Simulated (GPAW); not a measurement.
The system is SnSeS.

```
Sn Se S
1.0
     3.76020    0.00000    0.00000
    -1.88010    3.25643    0.00000
     0.00000    0.00000    6.36403
Sn Se S
1 1 1
Direct
  0.33333 0.66667 0.00765
  0.00000 0.00000 0.75771
  0.66667 0.33333 0.23464
```

The cell comes from a database or a generator and needn't be the stable form of this composition.

Base run:

- Program: GPAW 26.7.0
- Functional: PBEsol
- Potentials or basis: PAW data sets generated in the run's folder for this functional
- Cutoff: 600 eV
- Basis: pw
- k mesh: 7 × 7 × 4
- Occupations: fermi-dirac, width 0.05 eV
- Spin: no spin polarisation

Its results: band gap on the k mesh 0.99 eV, indirect (least direct gap 1.32 eV); pressure -0.9 GPa; largest force 0.025 eV/Å.

**Question.** The run is repeated on the same cell with these changes: functional from PBEsol to LDA; potentials or basis from PAW data sets generated in the run's folder for this functional to the program's PAW data sets (release 1.2.1) made for this functional. What comes out?

**Answer.** Band gap on the k mesh 0.91 eV, indirect (least direct gap 1.18 eV); pressure -2.5 GPa; largest force 0.118 eV/Å.

Caveats: spin-orbit coupling is left out, which moves the levels of the heavy elements; this functional lacks dispersion, which binds the layers, so the pressure and a relaxed spacing across them are unreliable (some runs).

A k mesh can miss the band edges.

Wall times with 3 atoms in the input: PBEsol band structure, 2.4 min; LDA band structure, 2.4 min. They ran on one thread of Arm Neoverse V1. This isn't a like-for-like benchmark. The hosts were shared with other jobs.
